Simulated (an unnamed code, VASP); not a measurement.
**Co in VASP and in the unnamed code**

```xyz
4
Lattice="2.4706 0.0000 0.0000 -1.2353 2.1396 0.0000 0.0000 0.0000 8.0882" Properties=species:S:1:pos:R:3 pbc="T T T"
Co    1.2353    0.7132    6.0662
Co    0.0000    0.0000    4.0441
Co    0.0000    1.4264    2.0221
Co    0.0000    0.0000    0.0000
```

Alike in both runs: task single point; functional PBEsol; k mesh 12 × 12 × 4; occupations fermi-dirac, width 0.05 eV; no spin polarisation.

|  | VASP | unnamed code |
| --- | --- | --- |
| version | VASP 6.6.1 | unnamed code |
| potentials or method | VASP PAW PBE potentials, release 64 (Co) | unnamed-code PAW |
| plane-wave cutoff (eV) | 520 | 420 |
| valence electrons in the cell | 36 | 68 |

VASP gave:

```
gap on the k mesh at the Fermi level (eV)       : none
pressure (GPa)                                  : -19.1
largest component of the traceless stress (GPa) : 0.99
```

Q: Which values does the unnamed code return?

A: gap on the k mesh at the Fermi level (eV): none; pressure (GPa): -18.6; largest component of the traceless stress (GPa): 1.02.

A gap of «none» marks a metal or a gap that the smearing closes. The two sets of potentials don't hold the same shells in valence.

Caveats: the run has no spin polarisation; so large a pressure means that the cell lies far from this level's equilibrium, or that cutoff or potentials fall short (VASP); the potentials were made for another functional, which shifts forces and pressure (VASP); the PAW data sets come from PBE, with cores solved anew for the run's functional, which leaves a small shift of forces and pressure (unnamed code). Spin polarisation is off, so any magnetic state and its effect on volume and gap are missing.

Cost of the runs:

- unnamed code: 2.3 s of wall time on 2 threads of an AMD EPYC 7R43 (Zen 3), started by `dft run input.yaml --threads 2 --pin off --max-ram 5632MiB --backend cpu --events-out ev --progress --plain --runs-dir out`.

Each run was timed once on a shared host, so it is rough. A run may also have computed things that aren't shown. The unnamed code was a development build. These times show the scale of the cost.
